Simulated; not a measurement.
Theory: DFT PBE, scalar-relativistic, plane waves, PAW. All cells share a 420 eV cutoff and Γ-centred k meshes spaced at most about 0.3 Å⁻¹ (about 0.25 or finer for metals, 2π included). No spin polarisation.

Temperature and zero-point effects are left out.

Task: Order these relaxed structures of Ta2N by energy, lowest first, with the energy over the lowest of them.
A. Space group Pn-3m (No. 224), cubic, a = 4.603 Å. Around Ta lie 2 N at 1.99 Å and 12 Ta at 3.25 Å; around N lie 4 Ta at 1.99 Å.
B. Space group P-3m1 (No. 164), trigonal, a = 3.101 Å, c = 4.882 Å. Ta is surrounded by 3 N at 2.18 Å and 12 Ta at 2.99–3.10 Å; N is surrounded by 6 Ta at 2.18 Å.

Result: B (0 meV/atom), A (616 meV/atom). Forms: B anti-cadmium iodide type, P-3m1; A cuprite type, Pn-3m. Counting N atoms around Ta (those within 1.25 times the shortest such distance or 1.15 times the sum of covalent radii): B has Ta 3; A has Ta 2. Origin: A, invented; B, reached from a Materials Project cell, among other starts. The lowest form computed isn't among them: it has space group P-31m (No. 162), 13.5 Å³/atom, is reached from a Materials Project cell and lies 113 meV/atom below the best shown.

Spin–orbit coupling, which can matter for Ta, is left out. A magnetic state wasn't ruled out in cells without spin, among them P-3m1. Cells relaxed within their symmetry can be saddle points. Some types were kept out of the candidates beforehand, so the set may lack a known form.
